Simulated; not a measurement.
SO₂ (from a published structure), relaxed with r2SCAN+rVV10 in a plane-wave code. The symmetry is Aea2 (No. 41, orthorhombic); a = 5.855 Å, b = 5.790 Å, c = 5.991 Å in the conventional setting, 16.92 Å³ an atom. S is surrounded by 2 O at 1.44 Å; O is surrounded by 1 S at 1.44 Å.

The axes x, y and z are those of this cell:
```xyz
6
Lattice="5.8552 0.0000 0.0000 0.0000 2.8949 2.9955 0.0000 -2.8949 2.9955" Properties=species:S:1:pos:R:3 pbc="T T T"
S     0.0000    0.0000   -0.0365
S     2.9276    0.0000    2.9589
O     0.8422   -2.0035    3.7207
O     5.0130    2.0035    3.7207
O     2.0854    0.8914    3.7207
O     3.7699   -0.8914    3.7207
```

Unstrained: PBE gives an indirect gap of 2.537 eV, from Y to Γ; the least direct gap is 3.264 eV at Γ–Z (0.30 of the way from Γ). The r2SCAN gap is indirect, 2.813 eV (Y to Γ), below the direct gap of 3.574 eV at Γ–Σ₀ (0.34 of the way from Γ). With HSE06 the valence top lies at Y and the conduction bottom at Γ, 4.083 eV higher; the smallest vertical gap, at Γ, is 4.873 eV. Meshes: PBE 4×6×6, r2SCAN 4×6×6, HSE06 4×4×4. Strains are changes of length per length. After each strain the atoms were relaxed again with r2SCAN+rVV10 within the symmetry that the strain leaves, so tilts or polar shifts that break it weren't tested; points keep the names that they have in the unstrained zone. Spin-unpolarised calculation; the starting structure is a published one, and the numbers are computed.

Q: Apply uniaxial +4.59 % along x, other directions held. How far does the gap move, against the unstrained cell?

A: PBE: the gap goes from 2.537 to 2.555 eV (+0.018 eV). r2SCAN: the gap goes from 2.813 to 2.836 eV (+0.023 eV). HSE06: the gap goes from 4.083 to 4.106 eV (+0.023 eV).

Q: Apply isotropic -4.56 % on every length. How far does the gap move, against the unstrained cell?

A: PBE: the gap goes from 2.537 to 2.169 eV (-0.368 eV). r2SCAN: the gap goes from 2.813 to 2.428 eV (-0.385 eV). HSE06: the gap goes from 4.083 to 3.658 eV (-0.425 eV).

Q: Apply biaxial -0.92 % in x and y, z held. How far does the gap move, against the unstrained cell?

A: PBE: the gap goes from 2.537 to 2.507 eV (-0.030 eV). r2SCAN: the gap goes from 2.813 to 2.780 eV (-0.033 eV). HSE06: the gap goes from 4.083 to 4.047 eV (-0.036 eV).

The meshes of the hybrids are coarse, so their gaps aren't converged to the digits shown.

Wall times with 6 atoms in the input: PBE single point (4 runs), 4.9 to 6.8 s each; r2SCAN single point (4 runs), 12 to 15 s each; HSE06 single point (4 runs), 1.9 to 2.5 min each. They ran on 4 threads of Arm Neoverse N1. Launch command: `dft run input.yaml --threads 4 --pin off --max-ram 4608MiB --backend cpu --events-out ev --progress --plain --runs-dir out`. Each time covers all that its run computed. The hosts were shared, so the times are rough. The program was a development build.
